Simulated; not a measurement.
## What holds solid PF5 together

Theory: DFT PBE+D3(BJ), scalar-relativistic, plane waves, PAW.

Plane waves to 420 eV, a k mesh through Γ of 6×6×4 on the computed 12-atom cell and Gaussian smearing (0.02 eV); no spin polarisation.

```xyz
12
Lattice="5.6729 0.0000 0.0000 -2.8364 4.9129 0.0000 0.0000 0.0000 6.2592" Properties=species:S:1:pos:R:3 pbc="T T T"
P     2.8364    1.6376    4.6944
P     0.0000    3.2753    1.5648
F     2.8364    3.1941    4.6944
F    -1.3480    4.0535    1.5648
F     0.0000    3.2753    3.1723
F     2.8364    1.6376    0.0427
F     2.8364    1.6376    3.0869
F     0.0000    3.2753    6.2165
F     0.0000    1.7187    1.5648
F     4.1844    0.8594    4.6944
F     1.4885    0.8594    4.6944
F     1.3480    4.0535    1.5648
```

The relaxed cell holds 2 PF5 at 87.2 Å³ each. Per molecule the crystal lies 0.3144 eV below the molecule frozen in its crystal shape, and that shape lies 0.0029 eV above the relaxed free molecule.

Q: Put the lattice energy together, estimate the enthalpy of sublimation and the cohesive energy density, and say what binds the crystal.

A: E_latt = −0.3144 + 0.0029 = -0.3115 eV = -30.0 kJ/mol: the molecule pays 0.9 % of its binding as strain. For rigid molecules with classical lattice modes the gas has 3 RT of translation and rotation plus RT of pV, the crystal 6 RT in its lattice modes, so ΔH_sub ≈ −E_latt − 2RT = 30.0 − 5.0 = 25.0 kJ/mol at 298 K (a solid that melts lower is measured colder, with a smaller RT term). The cohesive energy density is −E_latt per molar volume, 30.0 kJ/mol / 52.5 cm³/mol = 572 MPa, and its root, 24 MPa^½, is the solid's counterpart of a solubility parameter (the liquid's is smaller). The D3 term adds -0.275 eV between molecules, 87 % of the binding at this geometry: the functional alone binds little or not at all here. The share depends on the functional that the correction is paired with. The Kohn–Sham gap is 8.31 eV in the free molecule, 8.31 eV in the molecule frozen in its crystal shape and 7.24 eV on the crystal's mesh. From the frozen molecule to the crystal it shows a narrowing, by band width and the neighbours' field; the polarisation that lowers true ionisation gaps in solids isn't in these levels.

Quantum lattice modes, thermal expansion and changes of the internal vibrations are left out, each worth up to a few kJ/mol.

Wall-clock times, where recorded: PBE+D3(BJ) single point (6 atoms), 2.8 s; PBE+D3(BJ) relaxation (6 atoms), 9.8 s; PBE+D3(BJ) cell relaxation (12 atoms), 26 s. They ran on 2 threads of Intel Xeon Platinum 8488C (Sapphire Rapids). Launch command: `dft run input.yaml --threads 2 --pin off --max-ram 5120MiB --backend cpu --events-out ev --progress --plain --runs-dir out`. Each time covers all that its run computed. The hosts were shared, so the times are rough. The program was a development build.
